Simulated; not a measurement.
SCF settings study, V2O5

We look at V2O5: a measured crystal structure (space group Pmmn), with 14 atoms per cell. Source: COD entry 2020756; it may be a high-temperature, high-pressure or metastable form.

```
V O
1.0
     3.56400    0.00000    0.00000
     0.00000   11.51200    0.00000
     0.00000    0.00000    4.36800
V O
4 10
Direct
  0.00000 0.85118 0.10830
  0.00000 0.14882 0.10830
  0.50000 0.35118 0.89170
  0.50000 0.64882 0.89170
  0.00000 0.85430 0.46900
  0.00000 0.14570 0.46900
  0.50000 0.35430 0.53100
  0.50000 0.64570 0.53100
  0.00000 0.68110 0.99700
  0.00000 0.31890 0.99700
  0.50000 0.18110 0.00300
  0.50000 0.81890 0.00300
  0.00000 0.00000 0.99900
  0.50000 0.50000 0.00100
```

Numbers behind element symbols give the atom's place in this list.

Computed with DFT, PBE, PAW, plane waves, scalar-relativistic in a development build ahead of 0.2.0.

| Setting | Value |
| --- | --- |
| Plane-wave cutoff | 420 eV |
| k-point mesh | 6×2×5 (Γ-centred) |
| Occupations | Fermi–Dirac smearing, 0.05 eV |
| Spin | collinear, starting moments V1 2.00, V2 2.00, V3 2.00, V4 2.00 μB |

The starting density is a sum of atomic densities. β is the mixing step of the charge; the magnetisation has a step of its own, which the program sets unless it is named.

Gaps of semilocal functionals run low against measured ones. Only one magnetic start was run, with no search, so the state need not be the lowest.

Command:
```sh
dft run input.yaml --threads 2 --pin off --max-ram 5120MiB --backend cpu --events-out ev --progress --plain --runs-dir out
```

Machine: 2 threads of Intel(R) Xeon(R) Platinum 8259CL CPU @ 2.50GHz (Skylake/Cascade Lake) (shared host).

One run per row. The search for lower states is off throughout, and rows that name a mixer don't switch to direct minimisation unless they say so. “A, then B” is a new run with the settings A changed by B. Counts include iterations that the program adds to test a close or to solve more bands, and some failed runs stop two short of their limit.

| settings | iteration limit | outcome | wall time (s) | result against the default run |
| --- | --- | --- | --- | --- |
| default SCF settings | default | converged in 19 iterations | 64 | reference |
| cold smearing, width 0.5 eV | 50 | converged in 24 iterations | 53 | free energy unchanged, zero-width estimate unchanged, the program narrowed the width to 0.25 eV on its way |
| Anderson, β 1.0, history 2, no preconditioner | 50 | cut off at the time limit after 47 iterations | 710 | diverges |
| tetrahedron occupations | 50 | converged in 19 iterations | 46 | free energy unchanged, zero-width estimate unchanged |
| Broyden, β 0.4, magnetisation mixing 0.4 | 50 | converged in 17 iterations | 49 | the same free energy |
| fixed occupations | 50 | input refused | 0.1 | inconsistent input (scf.occupations.method, magnetization): a σ = 0 step fill (method: fixed, or a smearing width below the step floor) with no hard lock on the total moment puts the same N_el/2 bands in each spin channel, [...] |
| fixed occupations, then Fermi–Dirac smearing of 0.1 eV | 50 | converged in 20 iterations | 52 | free energy unchanged, zero-width estimate unchanged |
| MSR1 mixing, preconditioner Resta | 50 | converged in 19 iterations | 63 | the same free energy |
| Broyden, β 0.7, preconditioner LDOS | 50 | converged in 17 iterations | 83 | the same free energy |
| Anderson, β 0.5, history 2, no preconditioner | 50 | not converged after 50 iterations | 180 | wanders |
| Anderson, β 0.5, history 2, no preconditioner, then mixing history raised to 8 | 50 | converged in 19 iterations | 91 | the same free energy |
| Anderson, β 0.5, history 2, no preconditioner, then a switch to direct minimisation allowed after 20 iterations, with a limit of 50 | 50 | converged in 32 iterations | 230 | the same free energy |
| Anderson, β 0.5, history 2, no preconditioner, then Kerker preconditioner added | 50 | converged in 36 iterations | 110 | the same free energy |
| Anderson, β 0.5, history 2, no preconditioner, then β lowered to 0.125 | 50 | converged in 47 iterations | 140 | the same free energy |
| Methfessel–Paxton smearing, width 2.0 eV | 50 | converged in 18 iterations | 59 | free energy shifted by +145 meV/atom, zero-width estimate shifted by +54.5 meV/atom, so these numbers say nothing of the material, forces change by up to 0.879 eV/Å, pressure 1.1 GPa against 4.0 |

With the default settings (MSR1 mixing, preconditioner Resta) the run converges, non-magnetic, a gap of 1.88 eV on the k-mesh. At the default threshold and band count the same state takes 17 iterations at best (“Broyden, β 0.4, magnetisation mixing 0.4”) and 47 at worst (“Anderson, β 0.5, history 2, no preconditioner, then β lowered to 0.125”). 3 of 15 runs gave no result.
